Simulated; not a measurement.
## BPd$_{2}$: all-electron results

```
B Pd
1.0
     4.69180    0.00000    0.00000
     0.00000    5.12710    0.00000
     0.00000    0.00000    3.10960
B Pd
2 4
Direct
  0.00000 0.00000 0.00000
  0.50000 0.50000 0.50000
  0.25000 0.34489 0.00000
  0.75000 0.65511 0.00000
  0.75000 0.15511 0.50000
  0.25000 0.84489 0.50000
```

Atoms are numbered in the order listed.

The conventional cell has a = 4.692 Å, b = 5.127 Å, c = 3.110 Å, α = 90.00°, β = 90.00°, γ = 90.00°. Around B (atom 1) lie 6 Pd at 2.10 to 2.12 Å. Around Pd (atom 3) lie 3 B at 2.10 to 2.12 Å.

The cell comes from COD entry 1511294, which wasn't checked; take it as a given geometry.

Spin polarisation is left out, and whether a magnetic state lies lower isn't shown here.

All numbers are computed: DFT, PBE, all-electron LAPW, scalar-relativistic; DFT, PBE, PAW with the program's default frozen-core files, scalar-relativistic.

For LAPW: a Γ-centred 7×6×10 k mesh, Fermi–Dirac smearing of 0.05 eV, basis error target 1 meV/atom, no spin polarisation. PAW takes a cutoff of 420 eV at this cell. The runs share mesh, smearing and spin set-up. Values come from LAPW unless marked.

```
Pressure at this cell                                                                                                  : 6.35 GPa
Band gap                                                                                                               : none: bands cross the Fermi level, a metal
Stress xx, yy, zz (compression positive)                                                                               : 6.67, 5.92, 6.45 GPa
Largest force                                                                                                          : 0.00096 Ha/bohr on Pd3
Density of states at the Fermi level (0.2 eV bin)                                                                      : 1.80 states/eV per cell
Löwdin charges (with 0.55 e of the cell spilling out of the atomic basis, so their sizes and signs hang on that basis) : B1 -1.44, Pd3 0.86 e
Bader charges (from the PAW run)                                                                                       : B1 +0.20, Pd3 -0.10 e
Volume per atom                                                                                                        : 12.47 Å³
```

Time and hardware: of two timed runs behind this (inputs of 6 atoms), the shorter needed 33 s of wall time and the longer 2.2 min, on 2 threads (processor not recorded). The program was a development build.
